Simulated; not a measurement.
Notes on RbLiS

```yaml
crystal:
  lattice:
    - [4.39188, 0.00000, 0.00000]
    - [0.00000, 4.39188, 0.00000]
    - [0.00000, 0.00000, 7.20233]
  atoms:
    - { symbol: Li, position: [0.00000, 0.00000, 0.00000] }
    - { symbol: Li, position: [0.50000, 0.50000, 0.00000] }
    - { symbol: S, position: [0.00000, 0.50000, 0.17980] }
    - { symbol: S, position: [0.50000, 0.00000, 0.82020] }
    - { symbol: Rb, position: [0.00000, 0.50000, 0.65760] }
    - { symbol: Rb, position: [0.50000, 0.00000, 0.34240] }
```

Method: PBEsol, no spin polarisation; PAW, plane waves to 420 eV, 6×6×4 Γ-centred mesh, fermi-dirac occupations (width 0.1 eV), atoms fixed.

- Charges: Bader charges in e: Rb +0.73, Li +0.86, S -1.59. In the mean Li gives up most and S takes most.
- Forces: The largest is on S3 (and as large on other atoms): 0.10 eV/Å, components (0.00, 0.00, -0.10). It makes 59° with the line to a nearest neighbour, Li1 at 2.55 Å.
- Electronic structure: The gap is 2.84 eV, indirect (the least direct gap found is 2.91 eV).
- Formation energy: -1.23 eV an atom against the elements' usual phases (free molecules for gases, crystals otherwise, with no correction for O₂ or N₂), so it is bound against them; other compounds may still compete. Relaxing would lower it.

Origin: a database entry at a rescaled volume.

The run behind this (6 atoms in its input) took 41 s (wall time) on one thread (processor not recorded). The program was a development build.
